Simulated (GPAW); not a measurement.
Wanted: an ASE script for a GPAW 26.7.0 run.

```
Task                : single point
Functional          : PBE
Potentials or basis : GPAW PAW data sets (gpaw-data 1.2.1)
Cutoff              : 800 eV
Basis               : pw
k mesh              : 7 × 7 × 7
Occupations         : fermi-dirac, width 0.05 eV
Spin                : collinear spin, ferromagnetic start
Starting moments    : [5.0, 0.0] μB
Maxiter             : 150
```

The structure of SmAg lies in POSCAR:

```
SmAg
1.0
    3.6730000000      0.0000000000      0.0000000000
    0.0000000000      3.6730000000      0.0000000000
    0.0000000000      0.0000000000      3.6730000000
Sm Ag
1 1
Direct
    0.4908980000      0.4901890000      0.5107410000
    0.0108710000      0.0205020000     -0.0141190000
```

The cell isn't the ideal one: atoms moved at random, drawn with an rms of 0.05 Å.

One way to write it, as run:

run.py

```python
from ase.dft.bandgap import bandgap
from ase.io import read, write
from ase.units import GPa
from gpaw import GPAW, PW

atoms = read('POSCAR')
atoms.set_initial_magnetic_moments([5.0, 0.0])

calc = GPAW(mode=PW(800),
            xc='PBE',
            kpts={'size': (7, 7, 7), 'gamma': True},
            occupations={'name': 'fermi-dirac', 'width': 0.05},
            nbands=33,
            convergence={'density': 1e-05, 'energy': 1e-05},
            maxiter=150,
            txt='gpaw.txt')
atoms.calc = calc
energy = atoms.get_potential_energy()
forces = atoms.get_forces()
stress = atoms.get_stress()
calc.write('gs.gpw')
write('result.traj', atoms)
print(f'Energy: {energy:.6f} eV')
print('Forces (eV/A):')
print(forces.round(4))
print('Stress (GPa):', (stress / GPa).round(3))
print('Moments:', calc.get_magnetic_moments().round(3))
print('Fermi level:', round(calc.get_fermi_level(), 4), 'eV')
print(f'Gap: {bandgap(calc)[0]:.4f} eV, direct: {bandgap(calc, direct=True)[0]:.4f} eV')
```

Potentials or basis: GPAW PAW data sets (gpaw-data 1.2.1), pw.

Launch:

```sh
$ OMP_NUM_THREADS=1 python run.py
```

It gave:

```yaml
Pressure: 5.2 GPa
Largest_force: 0.525 eV/Å
Band_gap_on_the_k_mesh: none (metal or under the smearing width)
Net_moment: 5.96 μB per cell
Site_moments: Sm +5.51; Ag +0.01 μB
```

Caveat: one-centre terms of the f shell are cut off; the magnetic or orbital state may not be the lowest; spin-orbit coupling is left out, which moves the levels of the heavy elements; without U or exact exchange the f levels are misplaced, which can close gaps and shift moments and volumes.

It took 14 min on 1 thread of Arm Neoverse V1, on a shared host, peak memory 0.78 GiB.
